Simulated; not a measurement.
AlNi: moving Al off its site

AlNi, P4/mmm, a = 2.859 Å, c = 2.869 Å. The structure is a Materials Project entry; whether it is the stable form wasn't checked. The program: PBEsol, PAW, 420 eV, Γ-centred 20×20×20 mesh on 2 atoms, Gaussian smearing 0.15 eV; no spin polarisation.

```
Al Ni
1.0
     2.02133   -2.02135    0.00000
     2.02133    2.02135    0.00000
     0.00000    0.00000    2.86941
Al Ni
1 1
Direct
  0.00000 0.00000 0.00000
  0.50000 0.50000 0.50000
```

Atom 1 (Al) moves by x along the unit vector (0.000, 0.000, 1.000), with its periodic images; all else is held. y is the free energy of the cell over the start, F the force along the path summed over the moved atoms. Symmetry makes y even in x.

| x (Å) | y (meV) | F (eV/Å) |
| --- | --- | --- |
| -0.3000 | ? | ? |
| -0.1500 | 70.0 | 0.93 |
| 0.0000 | 0.0 | 0.00 |
| 0.0375 | 4.4 | -0.23 |
| 0.0750 | 17.5 | -0.47 |
| 0.1125 | 39.4 | -0.70 |
| 0.1875 | 109.3 | -1.17 |
| 0.2250 | 157.5 | -1.40 |
| 0.2625 | 214.3 | -1.63 |

Question: Fit y = c2 x² + c4 x⁴ to the energies of the other rows, give the force constant, and predict energy and force of the missing row.

Answer: Least squares on the rows shown. y = 3111.0 x² − 12.942 x⁴. The force constant is 2 c2 = 6.22 eV/Å² (for all images moving together, not for a lone atom). The force −dy/dx at the missing row is 1.87 eV/Å (computed 1.86). At x = -0.3000 the fit asked for gives 279.9 meV. The run gave 279.8 meV, so the fit is 0.1 meV too high, a small miss on the scale of the series.

Cost: 9 runs of about 2.4 core-minutes in all, on Intel Xeon 6975P-C (Granite Rapids) (shared hosts).